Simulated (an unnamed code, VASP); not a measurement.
TiAl3: VASP beside the unnamed code

```xyz
4
Lattice="-1.9227 1.9227 4.3112 1.9227 -1.9227 4.3112 1.9227 1.9227 -4.3112" Properties=species:S:1:pos:R:3 pbc="T T T"
Ti    0.0000    0.0000    0.0000
Al    0.0000    0.0000    4.3112
Al    0.0000    1.9227    2.1556
Al    1.9227    0.0000    2.1556
```

The cell comes from a database or a generator and needn't be the stable form of this composition.

Alike in both runs: functional PBE; k mesh 18 × 18 × 18; occupations gaussian, width 0.1 eV; no spin polarisation.

The unnamed code relaxed the structure, and its values are those at the end. VASP's run is a single point on that final structure, the one shown.

|  | VASP | unnamed code |
| --- | --- | --- |
| version | VASP 6.6.1 | unnamed code |
| potentials or method | VASP PAW PBE potentials, release 64 (Ti_sv, Al) | scalar-relativistic, plane waves, PAW |
| plane-wave cutoff (eV) | 520 | 420 |
| valence electrons in the cell | 21 | 21 |

|  | VASP | unnamed code | unnamed code less VASP |
| --- | --- | --- | --- |
| gap on the k mesh at the Fermi level (eV) | none | none | - |
| pressure (GPa) | -0.1 | 0.0 | +0.08 |

A gap of «none» marks a metal or a gap that the smearing closes.

Cost of the runs:

- unnamed code: 112 s of wall time on 1 thread of an Arm Neoverse V1, started by `dft run input.yaml --threads 1 --pin off --max-ram 2560MiB --backend cpu --events-out ev --progress --plain --runs-dir out`.

Each run was timed once on a host shared with other jobs, which can slow it. The unnamed code's time covers its whole relaxation, of 4 steps. The unnamed code was a development build.
